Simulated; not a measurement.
A run of the program:

The input input.yaml:

```yaml
crystal:
  lattice:
    - [3.3940840028, 0.0, 0.0]
    - [-1.6970420014, 2.939362969, 0.0]
    - [0.0, 0.0, 5.9371141064]
  atoms:
    - { symbol: Ta, position: [0.0, 0.0, 0.0] }
    - { symbol: S, position: [0.6666666667, 0.3333333333, 0.75] }
    - { symbol: S, position: [0.3333333333, 0.6666666667, 0.25] }
hamiltonian:
  xc: blyp
  pseudopotentials: { kind: paw, source: jth }
  dispersion: d4
kpoints:
  mp_grid: { grid: [7, 7, 4] }
scf:
  occupations: { method: methfessel_paxton, width: 0.1 }
md:
  timestep: 1.0
  n_steps: 20
  ensemble: nvt_nose_hoover
  temperature: 300
  initial_velocities: maxwell_boltzmann
  seed: 5401
```

Potentials or basis: JTH PAW.

The run is started by

```bash
$ dft run input.yaml --threads 2 --pin off --max-ram 5120MiB --backend cpu --events-out ev --progress --plain --runs-dir out
```

Hardware: 2 threads of Intel(R) Xeon(R) Platinum 8488C (Sapphire Rapids), on a shared host.

**Question.** How long does it take, and how much memory?

**Answer.** It took 2.8 min on 2 threads of Intel(R) Xeon(R) Platinum 8488C (Sapphire Rapids) (shared host), peak memory 1.2 GiB. Counts: scf iterations 76, plane waves 6215, k points 99, bands 17.
